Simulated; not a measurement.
Here is a calculation.

File input.yaml:

```yaml
crystal:
  lattice:
    - [4.0664465683, -4.0671056232, 0.0]
    - [4.0664465683, 4.0671056232, 0.0]
    - [-4.0592258432, 0.0, 5.1972312823]
  atoms:
    - { symbol: Ag, position: [0.11816597, 0.87225144, 0.50603869] }
    - { symbol: Ag, position: [0.87225144, 0.11816597, 0.00603869] }
    - { symbol: Ga, position: [0.61873431, 0.36927671, 0.50626665] }
    - { symbol: Ga, position: [0.36927671, 0.61873431, 0.00626665] }
    - { symbol: S, position: [0.70397997, 0.99457452, 0.25485519] }
    - { symbol: S, position: [0.49608025, 0.28293683, 0.75783846] }
    - { symbol: S, position: [0.99457452, 0.70397997, 0.75485519] }
    - { symbol: S, position: [0.28293683, 0.49608025, 0.25783846] }
hamiltonian:
  xc: { exchange: pbe, correlation: none }
  pseudopotentials: { kind: paw_fr }
magnetization:
  noncollinear: true
  spin_orbit: true
kpoints:
  mp_grid: { grid: [5, 5, 5] }
  band_path:
    path:
      - [[0.0, 0.0, 0.0], [-0.499918984, -0.499918984, -0.2505247932], [-0.0418632458, -0.0418632458, -0.957323248], [-0.9579747222, -0.9579747222, 1.4562736616], [0.0, 0.0, 0.5], [-0.5, 0.5, 0.5], [-0.9581367542, 0.0418632458, 0.957323248]]
      - [[-0.0420252778, 0.9579747222, -1.4562736616], [-0.500081016, 0.499918984, -0.7494752068], [-0.5, 0.5, 0.0], [0.0, 0.0, 0.0], [-0.5, 0.0, -0.5]]
      - [[-0.5, 0.0, 0.0], [0.0, 0.0, 0.0]]
    npoints: 10
scf:
  occupations: { method: methfessel_paxton, width: 0.15 }
  n_extra_bands: 20
output:
  forces: true
  stress: true
  eigenvalues: true
  fatbands: false
```

Potentials or basis: built-in PAW.

Command:

```bash
$ dft run input.yaml --threads 4 --pin off --max-ram 10240MiB --backend cpu --events-out ev --progress --plain --runs-dir out
```

Problem. Estimate the band gap on the k mesh.

Solution. 1.08 eV, direct.

Problem. Predict the band gap along the path.

Solution. 1.08 eV, direct.

Levels at the corners of the path, in eV from the valence-band top:
| point | band 85 | band 86 | band 87 | band 88 | band 89 | band 90 | band 91 | band 92 |
| --- | --- | --- | --- | --- | --- | --- | --- | --- |
| Γ | -0.26 | -0.26 | 0.00 | 0.00 | 1.08 | 1.08 | 2.92 | 2.92 |
| Y | -0.62 | -0.62 | -0.56 | -0.54 | 2.64 | 2.64 | 2.67 | 2.67 |
| F | -0.28 | -0.28 | -0.02 | -0.01 | 1.18 | 1.18 | 2.96 | 2.97 |
| H | -0.83 | -0.82 | -0.78 | -0.77 | 3.11 | 3.11 | 3.12 | 3.12 |
| Z | -0.83 | -0.83 | -0.83 | -0.83 | 3.15 | 3.15 | 3.15 | 3.15 |
| I | -0.47 | -0.47 | -0.46 | -0.46 | 2.34 | 2.34 | 2.35 | 2.35 |
| F1 | -0.28 | -0.28 | -0.02 | -0.01 | 1.18 | 1.18 | 2.96 | 2.97 |
| H1 | -0.83 | -0.82 | -0.78 | -0.77 | 3.11 | 3.11 | 3.12 | 3.12 |
| Y1 | -0.62 | -0.62 | -0.56 | -0.54 | 2.64 | 2.64 | 2.67 | 2.67 |
| X | -0.47 | -0.47 | -0.46 | -0.46 | 2.33 | 2.33 | 2.36 | 2.36 |
| Γ | -0.26 | -0.26 | 0.00 | 0.00 | 1.08 | 1.08 | 2.92 | 2.92 |
| N | -0.67 | -0.67 | -0.29 | -0.29 | 2.87 | 2.87 | 3.35 | 3.35 |
| M | -0.66 | -0.66 | -0.30 | -0.30 | 2.87 | 2.87 | 3.36 | 3.36 |
| Γ | -0.26 | -0.26 | 0.00 | 0.00 | 1.08 | 1.08 | 2.92 | 2.92 |

Run time: the run behind this (8 atoms in its input) took 3.7 min on 4 threads of Arm Neoverse V1, with a peak memory of 2.6 GiB. The host was shared, and the program was a development build.
